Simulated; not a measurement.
# ErSi (Cmcm): reference runs

Reference runs on ErSi: the cell as given.

Program: an electronic-structure code. These are calculated values, not measurements. Logs are shortened: lines on timing, memory, paths and dates and some standing lists are left out, and cuts for length are marked.

### 1 The structure

It takes space group Cmcm (No. 63, orthorhombic). Conventional cell: a = 4.195 Å, b = 10.353 Å, c = 3.779 Å, α = 90.00°, β = 90.00°, γ = 90.00°. Er (site symmetry m2m) is surrounded by 7 Si at 2.81 to 3.17 Å. Around Si (site symmetry m2m) lie 2 Si at 2.61 Å and 5 Er at 2.81 to 2.88 Å.

### 2 Single point, PBEsol, collinear spin, ferromagnetic start

The input, input.yaml:

```yaml
crystal:
  lattice:
    - [2.0975, -5.1765, 0.0]
    - [2.0975, 5.1765, 0.0]
    - [0.0, 0.0, 3.779]
  atoms:
    - { symbol: Er, position: [0.142, 0.858, 0.25], spin: 3.0 }
    - { symbol: Er, position: [0.858, 0.142, 0.75], spin: 3.0 }
    - { symbol: Si, position: [0.413, 0.587, 0.25] }
    - { symbol: Si, position: [0.587, 0.413, 0.75] }
hamiltonian:
  xc: pbesol
  pseudopotentials: { kind: paw }
magnetization:
  spin_polarized: true
kpoints:
  mp_grid: { grid: [7, 7, 7] }
scf:
  occupations: { method: fermi_dirac, width: 0.05 }
output:
  forces: true
  stress: true
  eigenvalues: true
```

Potentials or basis: built-in PAW.

Run with:

```
$ dft run input.yaml --threads 2 --pin off --max-ram 5632MiB --backend cpu --events-out ev --progress --plain --runs-dir out
```

Standard output:

```text
Warning: where this run starts from atoms, the 4f shell of Er (site 0, from 0) starts with a moment of 2.52 μB, by Hund's first rule and in the place of the 3.00 μB that the deck gives it, the electrons of either spin spread evenly over its orbitals. The first iterations hold it so, then one of them chooses the order of the orbitals in the run's own bands; that SCF has its whole band count from the start. From atoms the spins of two such shells start parallel, and a state with them opposed can lie lower; the other sense is tried behind the close alone, where the run goes by scf.lower_state_search: standard or full and nothing bars that. To start from spheres of the given moment, with no order chosen, type scf.initial_density.shell_occupations: []
Warning: where this run starts from atoms, the 4f shell of Er (site 1, from 0) starts with a moment of 2.52 μB, by Hund's first rule and in the place of the 3.00 μB that the deck gives it, the electrons of either spin spread evenly over its orbitals. The first iterations hold it so, then one of them chooses the order of the orbitals in the run's own bands; that SCF has its whole band count from the start. From atoms the spins of two such shells start parallel, and a state with them opposed can lie lower; the other sense is tried behind the close alone, where the run goes by scf.lower_state_search: standard or full and nothing bars that. To start from spheres of the given moment, with no order chosen, type scf.initial_density.shell_occupations: []
Warning: RAYON_NUM_THREADS=2 ignored (pool sized by the plan → 2); use --threads N
Engine: dft, x86_64-unknown-linux-gnu
Pseudopotentials: kind: paw
Pseudopotential: Er, paw, valence charge 22, recommended cutoff 420 eV (normal), Er.paw
Pseudopotential: Si, paw, valence charge 4, recommended cutoff 420 eV (normal), Si.paw
Functional definition: PBEsol
  exchange = pbesol_x
  correlation = pbesol_c
Crystal: 4 atoms, lattice volume = 82.063 Å³
Basis set: ecut = 420 eV, 1611 PW (Γ), exchange–correlation on 80×80×54 points (8 copies of the dense FFT grid, shifted against one another)
Bands: 35, of which v1, the nominal top of the filled ones, is band 26 counted from 1 (25 counted from 0)
Symmetry: 8 space group operations
Space group: Cmcm (ITA 63), of the structure as read, at distance tolerance 4.3e-5 Å
Magnetic group: BNS 63.457 (UNI 555), of the structure as read, at distance tolerance 4.3e-5 Å
k-points: 64 of 343
Non-local potential: Er, projectors of the file, l = 0: 3, l = 1: 2, l = 2: 2, l = 3: 3
Non-local potential: Si, projectors of the file, l = 0: 2, l = 1: 2, l = 2: 2
PAW form: soft (Blöchl's): semilocal exchange-correlation on the pseudo side does not see the compensation charge
PAW frozen core: Er, regenerated for the run's functional, and the local potential with it (the file was generated under x = pbe(κ = 0.804, μ = 0.2195149727645171), c = pbe(β = 0.06672455060314922))
PAW frozen core: Si, regenerated for the run's functional, and the local potential with it (the file was generated under x = pbe(κ = 0.804, μ = 0.2195149727645171), c = pbe(β = 0.06672455060314922))
PAW one-centre angular grid: Er, 590 points (default); XC on 64 Gauss nodes
PAW one-centre angular grid: Si, 110 points (default); XC on 64 Gauss nodes
Initial density: superposition of atomic densities (chi_scale 0.1, normalization cell, long waves kept (reshape's long-wave potential 0.00 eV rms))
Initial wavefunctions: pseudopotential atomic-orbital guess
Functional: x = pbesol(κ = 0.804, μ = 0.12345679012345678), c = pbesol(β = 0.046)
SCF iter   1: F=—  HF=-25193.217453 eV  |F-HF|=—  |Δ(HF+E_count)|=         —  Δρ=2.12e-2 (↑1.69e-2 ↓2.12e-2)  dr2=7.51e-1  dr2_m=1.05e-2  M=5.023 μB ∫|m|=5.059 μB  β_m=0.30  ethr=3.10e-3  ⟨swp⟩=6.4  Hψ=19787  notcnv=0  defer=8
preconditioner: auto → Kerker (q_TF=auto, 2.529 Å⁻¹)  [metal: Δε(μ)=0.001 eV  Ē_g=9.330 eV  σ=0.050 eV  W_gap=0.00  n_scr=26 (ndim 8)  ℏωp=28.4 eV  f_vac=0.000  D(μ)=40.72/eV (n_scr^D=1194)]
spin=Collinear: Kerker preconditioning applied to the charge; magnetization (m = ρ↑ − ρ↓) channel mixes plain (no charge-response kernel on spin).
SCF iter   2: F=—  HF=-25192.405084 eV  |F-HF|=—  |Δ(HF+E_count)|=   8.12e-1  Δρ=1.27e-2 (↑1.04e-2 ↓1.27e-2)  dr2=2.98e-1  dr2_m=6.23e-3  M=5.018 μB ∫|m|=5.053 μB  β_m=0.46  ethr=1.44e-3  ⟨swp⟩=2.4  Hψ=8296  notcnv=0  defer=92
SCF iter   3: F=—  HF=-25192.484296 eV  |F-HF|=—  |Δ(HF+E_count)|=   7.92e-2  Δρ=1.04e-2 (↑6.09e-3 ↓1.04e-2)  dr2=1.66e-1  dr2_m=6.03e-3  M=5.046 μB ∫|m|=5.097 μB  β_m=0.47  ethr=5.74e-4  ⟨swp⟩=3.0  Hψ=8673  notcnv=0  defer=92
SCF iter   4: F=—  HF=-25192.170093 eV  |F-HF|=—  |Δ(HF+E_count)|=   3.14e-1  Δρ=2.11e-3 (↑2.11e-3 ↓1.98e-3)  dr2=7.21e-3  dr2_m=1.67e-3  M=5.066 μB ∫|m|=5.124 μB  β_m=0.74  ethr=3.19e-4  ⟨swp⟩=3.1  Hψ=9937  notcnv=0  defer=102
SCF iter   5: F=—  HF=-25192.154541 eV  |F-HF|=—  |Δ(HF+E_count)|=         —  Δρ=1.75e-2 (↑1.10e-3 ↓1.75e-2)  dr2=2.78e-2  dr2_m=5.88e-2  M=5.138 μB ∫|m|=5.188 μB  β_m=0.74  ethr=1.39e-5  ⟨swp⟩=2.2  Hψ=9457  notcnv=0  defer=120
Mixer restart at iter 5: flushing history
SCF iter   6: F=—  HF=-25192.662609 eV  |F-HF|=—  |Δ(HF+E_count)|=         —  Δρ=1.34e-2 (↑1.29e-3 ↓1.34e-2)  dr2=1.15e-1  dr2_m=3.33e-2  M=5.289 μB ∫|m|=5.348 μB  β_m=0.74  ethr=1.39e-5  ⟨swp⟩=2.7  Hψ=9380  notcnv=0  defer=123
Mixer restart at iter 6: flushing history
SCF iter   7: F=—  HF=-25192.801206 eV  |F-HF|=—  |Δ(HF+E_count)|=         —  Δρ=5.88e-3 (↑4.72e-3 ↓5.88e-3)  dr2=5.63e-2  dr2_m=4.49e-4  M=5.249 μB ∫|m|=5.292 μB  β_m=0.74  ethr=1.39e-5  ⟨swp⟩=4.9  Hψ=14938  notcnv=0  defer=136
[... 35 lines left out ...]
Mixer restart at iter 16: flushing history
SCF iter  17: F=—  HF=-25192.770038 eV  |F-HF|=—  |Δ(HF+E_count)|=         —  Δρ=3.18e-5 (↑1.27e-5 ↓3.18e-5)  dr2=5.17e-7  dr2_m=3.23e-7  M=5.281 μB ∫|m|=5.328 μB  β_m=0.97  ethr=1.54e-8  ⟨swp⟩=9.2  Hψ=22593  notcnv=0  defer=211
SCF iter  18: F=—  HF=-25192.770038 eV  |F-HF|=—  |Δ(HF+E_count)|=   6.39e-7  Δρ=1.51e-5 (↑5.30e-6 ↓1.51e-5)  dr2=1.37e-7  dr2_m=5.11e-8  M=5.281 μB ∫|m|=5.328 μB  β_m=0.98  ethr=9.95e-10  ⟨swp⟩=2.0  Hψ=14259  notcnv=0  defer=211
SCF iter  19: F=—  HF=-25192.770039 eV  |F-HF|=—  |Δ(HF+E_count)|=   3.05e-7  Δρ=1.59e-5 (↑5.29e-6 ↓1.59e-5)  dr2=3.12e-7  dr2_m=2.45e-8  M=5.281 μB ∫|m|=5.328 μB  β_m=0.99  ethr=2.64e-10  ⟨swp⟩=2.1  Hψ=12863  notcnv=0  defer=211
SCF iter  20: F=—  HF=-25192.770039 eV  |F-HF|=—  |Δ(HF+E_count)|=   5.77e-7  Δρ=1.71e-5 (↑1.39e-5 ↓1.71e-5)  dr2=5.09e-7  dr2_m=6.33e-9  M=5.281 μB ∫|m|=5.328 μB  β_m=0.78  ethr=2.64e-10  ⟨swp⟩=3.0  Hψ=15760  notcnv=0  defer=211
SCF iter  21: F=—  HF=-25192.770039 eV  |F-HF|=—  |Δ(HF+E_count)|=   2.26e-7  Δρ=8.42e-6 (↑5.18e-6 ↓8.42e-6)  dr2=9.09e-8  dr2_m=4.53e-9  M=5.281 μB ∫|m|=5.328 μB  β_m=0.89  ethr=2.64e-10  ⟨swp⟩=2.6  Hψ=14807  notcnv=0  defer=211
SCF iter  22: F=—  HF=-25192.770040 eV  |F-HF|=—  |Δ(HF+E_count)|=   4.23e-7  Δρ=5.61e-6 (↑1.46e-6 ↓5.61e-6)  dr2=2.43e-8  dr2_m=4.48e-9  M=5.281 μB ∫|m|=5.328 μB  β_m=0.94  ethr=1.75e-10  ⟨swp⟩=2.5  Hψ=13615  notcnv=0  defer=211
SCF iter  23: F=—  HF=-25192.770040 eV  |F-HF|=—  |Δ(HF+E_count)|=   3.46e-7  Δρ=3.84e-6 (↑1.04e-6 ↓3.84e-6)  dr2=4.85e-9  dr2_m=2.20e-9  M=5.281 μB ∫|m|=5.328 μB  β_m=0.83  ethr=4.67e-11  ⟨swp⟩=3.1  Hψ=14668  notcnv=0  defer=211
SCF iter  24: F=-25192.770040 eV  HF=-25192.770040 eV  |F-HF|=4.84e-8  |Δ(HF+E_count)|=   3.14e-7  Δρ=6.95e-6 (↑6.58e-7 ↓6.95e-6)  dr2=3.46e-8  dr2_m=8.92e-9  M=5.281 μB ∫|m|=5.328 μB  ethr=9.33e-12  ⟨swp⟩=9.5  Hψ=38062  notcnv=0
SCF 2 converged in 24 iterations: F = -25192.770040 eV  dr2 = 3.46e-8
SCF converged after 24 iterations
Magnetization: 5.2807 μB (28.6403 up, 23.3597 down)
Absolute magnetization: 5.3222 μB (∫|ρ↑−ρ↓|, with the PAW one-centre terms)
Spin contamination: 0.0971 ħ² per cell (⟨S²⟩ above its minimum at these occupations)
Per-site moments (μB) at R_I (Å): [(2.6183935486682537, 1.1573359875), (2.6183935486682532, 1.1573359875), (-0.00674682283977073, 1.0768803303045296), (-0.0067468228397712824, 1.0768803303045296)]
Free energy (F): -25192.770040 eV
Harris-Foulkes:  -25192.770040 eV  (|F-HF|=4.84e-8)
Internal energy: -25192.684230 eV  (E = F + TS)
E sigma→0 (E₀):  -25192.727135 eV
Entropy (-TS):   -0.085810 eV (-21.453 meV/atom)
Fermi energy:    12.694732 eV
--- Per-component energies (eV) ---
  E_band       = 105.760131
  E_kinetic    = 851.012357
  E_local      = -9462.193442  (includes V_loc(G=0)·N_el)
  E_nonlocal   = 1383.959349
  E_hartree    = 4075.504461
  E_xc         = -504.361310
  E_vxc        = -558.299973  (∫ρ·V_xc dr)
  E_paw        = -15020.326502  (= ΣΔE_a)
  E_vpaw       = -259.703452  (= ΣTr[D̂ρ^β])
  E_aug_tail   = 0.000012  (compensation charges beyond the density's cutoff)
  E_ewald      = -6518.279694
  E_core_change = 2.000538  (= ΣΔE_core)
  E_smearing   = -0.085810  (= −TS)
  E_closure    = -0.000000  (closes the sum)
  Σ components = -25192.770040   (vs F -25192.770040, Δ=0.00e0)
--- Forces (eV/Å), atoms counted from 1 ---
  atom   1  Er     0.00000000     0.47031179     0.00000000
  atom   2  Er     0.00000000    -0.47031179     0.00000000
  atom   3  Si     0.00000000    -1.50968353     0.00000000
  atom   4  Si     0.00000000     1.50968353     0.00000000
  max |Σ_I F_I| component: 0.00e0 eV/Å
--- Stress (GPa, compression-positive) ---
        3.322780       0.000000      -0.045262
        0.000000       1.154169       0.000000
       -0.046516       0.000000       0.888936
  P = ⅓ Tr σ = 1.7886 GPa (17.886 kbar)
--- Band table (eV; the first three rows and the last of 200) ---
  k-point 0 ↑: bands = ["-36.4460", "-36.4063", "-10.7371", "-10.5267", "-10.4534", "-10.4218", "-10.3062", "-10.2565", "2.6029", "6.6739", "9.7614", "9.8126", "9.8146", "9.8148", "9.8371", "9.8571", "9.9212", "10.4911", "10.5280", "10.5801", "10.6101", "10.6144", "10.6307", "10.6799", "10.7328", "11.2529", "11.9136", "12.2470", "13.5168", "13.7974", "14.9997", "16.0146", "16.1458", "16.2755", "16.7497"]
  k-point 1 ↑: bands = ["-36.4429", "-36.4071", "-10.7129", "-10.5172", "-10.4817", "-10.4224", "-10.3238", "-10.3058", "2.8408", "6.7825", "9.7705", "9.8111", "9.8120", "9.8187", "9.8333", "9.8647", "10.0850", "10.2166", "10.5125", "10.5857", "10.6035", "10.6253", "10.6305", "10.6671", "10.7568", "10.8361", "11.1634", "13.0533", "13.1643", "13.2782", "14.6320", "15.4446", "16.0761", "16.7911", "17.0642"]
  k-point 2 ↑: bands = ["-36.4348", "-36.4101", "-10.6465", "-10.5399", "-10.4919", "-10.4280", "-10.4181", "-10.3758", "3.5220", "6.7515", "9.1885", "9.7924", "9.8104", "9.8115", "9.8597", "9.8634", "9.8782", "10.3907", "10.4976", "10.5852", "10.5985", "10.6236", "10.6326", "10.6425", "10.6631", "10.8926", "10.9948", "11.9947", "12.2303", "13.0560", "15.1958", "15.4703", "16.3936", "17.3326", "17.6267"]
  k-point 99 ↓: bands = ["-35.2954", "-35.2928", "-9.9715", "-9.9494", "-9.6789", "-9.6299", "-9.5286", "-9.5066", "5.0174", "6.2037", "8.2958", "9.4003", "11.2811", "11.4872", "11.9017", "11.9468", "11.9744", "12.0035", "12.0075", "12.0154", "12.0792", "12.0915", "12.6703", "12.8032", "12.8415", "12.8504", "12.9642", "12.9739", "12.9875", "13.4991", "14.9952", "15.6874", "16.0120", "16.2109", "17.7152"]
```

Wall time 2.6 min (2 threads of AMD EPYC 7R43 (Zen 3), shared host); peak memory 0.84 GiB.

Results:

- Free energy: -25192.7700 eV
- Pressure: 1.8 GPa
- Band gap on the k mesh: none (metal or under the smearing width)
- Net moment: 5.28 μB per cell
- Absolute moment: 5.32 μB per cell
- Site moments: Er +2.62; Si -0.01 μB

Stress tensor (GPa, compression positive):
```
 3.32  0.00 -0.05
 0.00  1.15  0.00
-0.05  0.00  0.89
```

Levels at points of the mesh, in eV from the Fermi level:
Spin up:
| k point | band 26 | band 27 | band 28 | band 29 | band 30 | band 31 | band 32 | band 33 |
| --- | --- | --- | --- | --- | --- | --- | --- | --- |
| (0.00, 0.00, 0.00) | -1.44 | -0.78 | -0.45 | 0.82 | 1.10 | 2.31 | 3.32 | 3.45 |
Spin down:
```csv
k point,band 21,band 22,band 23,band 24,band 25,band 26
"(0.00, 0.00, 0.00)",-0.59,-0.16,-0.05,0.06,0.08,0.12
```

Caveat: the magnetic or orbital state may not be the lowest; spin-orbit coupling is left out, which moves the levels of the heavy elements; without U or exact exchange the f levels are misplaced, which can close gaps and shift moments and volumes; the PAW data sets come from PBE, with cores solved anew for the run's functional, which leaves a small shift of forces and pressure. The state reached can hang on the start; a lower one may exist.
